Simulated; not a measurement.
**What moves the pressure of InP?**

```xyz
2
Lattice="0.0000 2.9305 2.9305 2.9305 0.0000 2.9305 2.9305 2.9305 0.0000" Properties=species:S:1:pos:R:3 pbc="T T T"
In    0.0000    0.0000    0.0000
P     4.3957    4.3957    4.3957
```

Atoms are numbered in the order listed.

The cell is COD entry 1010146, as deposited and not checked against the literature; nothing was relaxed. It is an old determination, and later ones may differ.

These are results of DFT, PBE, all-electron LAPW, scalar-relativistic, not measurements.

Settings: a Γ-centred 11×11×11 k mesh, Fermi–Dirac smearing of 0.03 eV, basis error target 0.25 meV/atom, no spin polarisation.

Spin–orbit coupling is off unless a change turns it on.

In this reference run the pressure is 3.3 GPa (positive in compression). Each change below is made alone, on the same k mesh, with fractional coordinates held unless an atom is moved; x, y and z are the Cartesian axes.

Problem. Order the changes by the shift of the pressure, most negative first.
A. no relativity
B. equal xy, yz and zx engineering shear strains of -1.5 %
C. volume scaled by 1.025
D. functional pbesol
E. volume scaled by 0.975
F. functional lda

Solution. F (-4.5 GPa), D (-2.7 GPa), C (-1.7 GPa), B (+0.1 GPa), A (+1.5 GPa), E (+2.0 GPa).

Run times: 7 timed runs behind this (inputs of 2 atoms) took 18 to 60 s of wall time each (median 30 s), on one thread of Arm Neoverse V1 or Arm Neoverse V2 (where recorded). Launch command: `dft run input.yaml --threads 1 --pin off --max-ram 2048MiB --backend cpu --events-out ev --progress --plain --runs-dir out`. Some hosts were shared, and the program was a development build.
